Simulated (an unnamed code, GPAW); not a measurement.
This is a calculation of Ti3Nb for GPAW 26.7.0 (ASE script). The cell comes from a database or a generator and needn't be the stable form of this composition.

Contents of run.py:

```python
from ase import Atoms
from ase.dft.bandgap import bandgap
from ase.io import write
from ase.units import Bohr, GPa
from gpaw import GPAW, PW, setup_paths
from gpaw.elf import elf_from_dft_calculation

setup_paths.insert(0, '.')

atoms = Atoms(['Nb', 'Ti', 'Ti', 'Ti'],
              cell=[[4.133433, 0.0, 0.0],
                    [0.0, 4.133433, 0.0],
                    [0.0, 0.0, 4.133433]],
              scaled_positions=[[0.0, 0.0, 0.0],
                                [0.5, 0.5, 0.0],
                                [0.5, 0.0, 0.5],
                                [0.0, 0.5, 0.5]],
              pbc=True)

calc = GPAW(mode=PW(600),
            xc='PBEsol',
            kpts={'size': (7, 7, 7), 'gamma': True},
            occupations={'name': 'fermi-dirac', 'width': 0.05},
            nbands=45,
            convergence={'density': 1e-05, 'energy': 1e-05},
            maxiter=150,
            txt='gpaw.txt')
atoms.calc = calc
energy = atoms.get_potential_energy()
forces = atoms.get_forces()
stress = atoms.get_stress()
calc.write('gs.gpw')
write('result.traj', atoms)
print(f'Energy: {energy:.6f} eV')
print('Forces (eV/A):')
print(forces.round(4))
print('Stress (GPa):', (stress / GPa).round(3))
print('Fermi level:', round(calc.get_fermi_level(), 4), 'eV')
print(f'Gap: {bandgap(calc)[0]:.4f} eV, direct: {bandgap(calc, direct=True)[0]:.4f} eV')

# fields on the real-space grid
write('density.cube', atoms, data=calc.get_pseudo_density() * Bohr**3)
write('potential.cube', atoms, data=calc.get_electrostatic_potential())
write('elf.cube', atoms, data=elf_from_dft_calculation(calc).data)
```

Potentials or basis: PAW data sets generated in the run's folder for this functional, pw.

Launch:

```bash
$ gpaw-setup -f PBEsol Nb Ti
$ OMP_NUM_THREADS=1 python run.py
```

Problem. Translate it to the unnamed code. Potentials or basis there: all-electron LAPW, scalar-relativistic.

Solution. As run (cutoffs and basis follow the program's own potentials, and thresholds, step limits or extra output files can differ):

The input input.yaml:

```yaml
crystal:
  lattice:
    - [4.133433, 0.0, 0.0]
    - [0.0, 4.133433, 0.0]
    - [0.0, 0.0, 4.133433]
  atoms:
    - { symbol: Nb, position: [0.0, 0.0, 0.0] }
    - { symbol: Ti, position: [0.5, 0.5, 0.0] }
    - { symbol: Ti, position: [0.5, 0.0, 0.5] }
    - { symbol: Ti, position: [0.0, 0.5, 0.5] }
kpoints:
  mp_grid: { grid: [7, 7, 7] }
scf:
  occupations: { method: fermi_dirac, width: 0.05 }
hamiltonian:
  xc: pbesol
  pseudopotentials: { kind: all_electron, lapw: { basis_error: 0.001 } }
output:
  forces: true
  stress: true
  eigenvalues: true
  populations: true
```

Potentials or basis: all-electron LAPW, scalar-relativistic.

The run is started by

```console
$ dft run input.yaml --threads 2 --pin off --max-ram 8192MiB --backend cpu --events-out ev --progress --plain --runs-dir out
```

Both were run:

|  | GPAW | unnamed code |
| --- | --- | --- |
| Pressure | -5.4 GPa | -5.0 GPa |

Where the unnamed code's input types no cutoff or centring, it takes its own default and a Γ-centred mesh.

Pressure is positive in compression.

Wall-clock times with 4 atoms in the input: PBEsol single point in the unnamed code, 7.2 s on 2 threads of Arm Neoverse V2. The hosts were shared, so the times are rough. The unnamed code was a development build.
